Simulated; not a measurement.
# Sr2Rh under changes of volume

One of the cells (32.444 Å³/atom); the others are scaled copies at fixed shape and fractional positions:

```
Rh Sr
1.0
     0.00000    3.65096    3.65096
     3.65096    0.00000    3.65096
     3.65096    3.65096    0.00000
Rh Sr
1 2
Cartesian
  0.0000 0.0000 0.0000
  1.8255 1.8255 1.8255
  5.4764 5.4764 5.4764
```

The cell comes from a database or a generator and needn't be the stable form of this composition.

| Property | Result |
| --- | --- |
| Program | unnamed code |
| Functional | PBE |
| Potentials or basis | built-in PAW |
| Cutoff | 420 eV (not typed: the program's choice for these potentials) |
| k mesh | 6 × 6 × 6 |
| Occupations | fermi-dirac, width 0.05 eV |
| Spin | no spin polarisation |

```csv
volume (Å³/atom),energy over the lowest point (meV/atom),pressure (GPa)
30.497,?,?
31.146,12.17,2.1
31.795,5.19,1.3
32.444,1.23,0.6
33.092,0.00,0.0
33.741,1.26,-0.6
34.390,4.79,-1.2
```

What does the run at 30.497 Å³/atom give?

Energy over the lowest point 22.44 meV/atom; pressure 2.9 GPa.

Worked out: A Birch-Murnaghan fit of order 3 (a polynomial in V^(-2/3)) to the other rows has its minimum at 33.08 Å³/atom with B0 = V·E''(V) = 31 GPa and B' = 3.8. It gives 22.46 meV/atom at 30.497 Å³/atom, against the run's 22.44, and -dE/dV = 3.0 GPa, against 2.9.

Energies are extrapolated to zero smearing.

Cost: 7 timed runs behind this (PBE single point; inputs of 3 atoms) took 0.58 to 0.8 s of wall time each (median 0.6 s), on 2 threads of Intel Xeon Platinum 8581C (Emerald Rapids). Launch command: `dft run input.yaml --threads 2 --pin off --max-ram 5120MiB --backend cpu --events-out ev --progress --plain --runs-dir out`. The hosts were shared, and the program was a development build.
